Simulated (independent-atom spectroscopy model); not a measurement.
# SnBi₄Te₇: microprobe k-ratios

Material: SnBi₄Te₇, density 7.185 g/cm³ (from a DFT-relaxed cell). Simulated microprobe data: single-scattering Monte Carlo (8000 tracks, Dirac elastic cross sections, Joy-Luo stopping), k-ratios against notional pure-element standards, absorption on the way out, no fluorescence or Coster-Kronig feeding. H to Be give no line.

Beam 15 keV at normal incidence, take-off angle 40°.

```
 line  mass share (%)  k-ratio  k / mass fraction  escaping fraction  mean depth (nm)
Sn Lα             6.4   0.0603               0.94               0.78              230
Bi Mα            45.2    0.427               0.94               0.77              250
Te Lα            48.3    0.449               0.93               0.81              230
```

Run: 0.63 s of CPU time on 1 thread of Intel(R) Xeon(R) Processor @ 2.60GHz (shared host), peak memory 0.87 GiB. The time includes the standards where they had not yet been cached.
